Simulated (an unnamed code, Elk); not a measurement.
**Core levels of Tc**

```
CELL_PARAMETERS angstrom
0.00000 1.95000 1.95000
1.95000 0.00000 1.95000
1.95000 1.95000 0.00000
ATOMIC_POSITIONS crystal
Tc 0.00000 0.00000 0.00000
```

The cell comes from COD entry 1534910, which wasn't checked; take it as a given geometry.

Computed with DFT, PBE, all-electron APW+lo, Dirac cores, scalar-relativistic bands in Elk 11.2.3 with local patches.

Settings: a Γ-centred 13×13×13 k mesh, Fermi–Dirac smearing of 0.0544 eV, R·Kmax = 8 on the mean sphere radius, lmax = 10, no spin polarisation; the unnamed code's LAPW agrees with Elk's plain run of this crystal in finding no gap (where the two part, Elk's levels and gaps are left out).

Levels are Kohn–Sham eigenvalues in eV below the Fermi level. Cores are solved by the Dirac equation on point nuclei, without Breit or QED terms; the bands are scalar-relativistic. These are initial-state values: measured binding energies are usually larger (except deep s levels of the heaviest atoms), while splittings and shifts carry over better.

(1) List the core levels of Tc.

(2) What are the spin–orbit splittings of the core shells of Tc?

Shifts from these values (positive: deeper below the Fermi level) under changes of the run:

```json
{"change": "volume scaled by 1.03", "Tc 1s (eV)": "+0.05", "Tc 3d5/2 (eV)": "+0.04"}
{"change": "functional revPBE", "Tc 1s (eV)": "?", "Tc 3d5/2 (eV)": "-0.02"}
{"change": "functional PBEsol", "Tc 1s (eV)": "?", "Tc 3d5/2 (eV)": "-0.01"}
{"change": "volume scaled by 0.97", "Tc 1s (eV)": "-0.06", "Tc 3d5/2 (eV)": "-0.04"}
```

(3) What belongs in the row "functional PBEsol", column "Tc 1s (eV)"?

(4) What belongs in the row "functional revPBE", column "Tc 1s (eV)"?

Results:

(1) 1s 20852.1, 2s 2968.9, 2p1/2 2737.1, 2p3/2 2618.9, 3s 511.80, 3p1/2 422.74, 3p3/2 402.96, 3d3/2 245.48, 3d5/2 241.68.

(2) 2p 118.2 eV, 3p 19.8 eV, 3d 3.8 eV.

(3) -12.75.

(4) +1.00.

Wall times: unnamed code, 24 s, on one thread of Arm Neoverse N1 or Arm Neoverse V1 (where recorded). Some hosts were shared with other jobs. The unnamed code was a development build.
